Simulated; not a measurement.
Input deck for the program, then the block of the output on the nuclei.

The start is a structure deposited in the COD.

```yaml
crystal:
  lattice:
    - [8.245, 0.0, 0.0]
    - [0.0, 8.245, 0.0]
    - [0.0, 0.0, 8.245]
  atoms:
    - { symbol: Zr, position: [0.0, 0.0, 0.0] }
    - { symbol: Zr, position: [0.5, 0.0, 0.5] }
    - { symbol: Zr, position: [0.5, 0.5, 0.0] }
    - { symbol: Zr, position: [0.0, 0.5, 0.5] }
    - { symbol: P, position: [0.397, 0.396, 0.397] }
    - { symbol: P, position: [0.103, 0.604, 0.897] }
    - { symbol: P, position: [0.897, 0.104, 0.603] }
    - { symbol: P, position: [0.603, 0.896, 0.103] }
    - { symbol: P, position: [0.603, 0.604, 0.603] }
    - { symbol: P, position: [0.897, 0.396, 0.103] }
    - { symbol: P, position: [0.103, 0.896, 0.397] }
    - { symbol: P, position: [0.397, 0.104, 0.897] }
    - { symbol: O, position: [0.229, 0.42, 0.443] }
    - { symbol: O, position: [0.271, 0.58, 0.943] }
    - { symbol: O, position: [0.729, 0.08, 0.557] }
    - { symbol: O, position: [0.771, 0.92, 0.057] }
    - { symbol: O, position: [0.771, 0.58, 0.557] }
    - { symbol: O, position: [0.729, 0.42, 0.057] }
    - { symbol: O, position: [0.271, 0.92, 0.443] }
    - { symbol: O, position: [0.229, 0.08, 0.943] }
    - { symbol: O, position: [0.44, 0.231, 0.42] }
    - { symbol: O, position: [0.06, 0.769, 0.92] }
    - { symbol: O, position: [0.94, 0.269, 0.58] }
    - { symbol: O, position: [0.56, 0.731, 0.08] }
    - { symbol: O, position: [0.56, 0.769, 0.58] }
    - { symbol: O, position: [0.94, 0.231, 0.08] }
    - { symbol: O, position: [0.06, 0.731, 0.42] }
    - { symbol: O, position: [0.44, 0.269, 0.92] }
    - { symbol: O, position: [0.428, 0.437, 0.226] }
    - { symbol: O, position: [0.072, 0.563, 0.726] }
    - { symbol: O, position: [0.928, 0.063, 0.774] }
    - { symbol: O, position: [0.572, 0.937, 0.274] }
    - { symbol: O, position: [0.572, 0.563, 0.774] }
    - { symbol: O, position: [0.928, 0.437, 0.274] }
    - { symbol: O, position: [0.072, 0.937, 0.226] }
    - { symbol: O, position: [0.428, 0.063, 0.726] }
    - { symbol: O, position: [0.5, 0.5, 0.5] }
    - { symbol: O, position: [0.0, 0.5, 0.0] }
    - { symbol: O, position: [0.0, 0.0, 0.5] }
    - { symbol: O, position: [0.5, 0.0, 0.0] }
kpoints:
  mp_grid: { grid: [3, 3, 3] }
scf:
  occupations: { method: fermi_dirac, width: 0.02 }
hamiltonian:
  xc: pbe
  pseudopotentials: { kind: paw }
output:
  forces: true
  stress: true
  populations: true
  efg:
    quadrupole_moments_barn: { Zr: -0.176, O: -0.02558 }
    contact_densities: true
relax:
  f_tol: 0.02
  max_steps: 60
```

```sh
dft run input.yaml --threads 1 --pin off --max-ram 3072MiB --backend cpu --events-out ev --progress --plain --runs-dir out
```

The run relaxes the ions first, and the block belongs to the relaxed positions.

Of the output, the block on the nuclei alone is shown; the set-up, the SCF iterations, energies, forces and stress are cut. One atom of each set with nearly equal values is shown.

```
--- PAW observables at the nuclei: V_zz in 10²¹ V/m², potentials from the cell's mean, atoms counted from 1 ---
  atom   1  Zr V_zz =    -7.426469   η = 0.0002   by run symmetry: allowed   C_q = +31.6045 MHz
            electrostatic potential = -5918.320812 V   contact ρ = 490532.674565 e/Å³
  atom   5  P  V_zz =    +5.539103   η = 0.0002   by run symmetry: allowed
            electrostatic potential = -1487.906241 V   contact ρ = 16006.118470 e/Å³
  atom  13  O  V_zz =    +8.680860   η = 0.0848   by run symmetry: allowed   C_q = -5.3693 MHz
            electrostatic potential = -619.941856 V   contact ρ = 2155.600785 e/Å³
  atom  37  O  V_zz =   +15.877318   η = 0.0001   by run symmetry: allowed   C_q = -9.8205 MHz
            electrostatic potential = -618.376800 V   contact ρ = 2152.366517 e/Å³
```

The relaxation (6 steps) took 6 min of wall time (6 min of CPU time) and 1.3 GiB at its peak, on 1 thread of Arm Neoverse V1 (aarch64; 8 cores open to the job, memory cap 3.0 GiB, no GPU), a shared host with a load of 1.3 a core.

At this cell the PBE pressure is 13 GPa, so with PBE the cell would grow if it were relaxed. The entry's cell may itself be off. Without spin–orbit coupling (the program notes it for Zr) the gradients can shift by some per cent, and by up to a factor of two, as the program warns. The database positions were far from equilibrium, so the relaxed structure may not be the compound's real one.
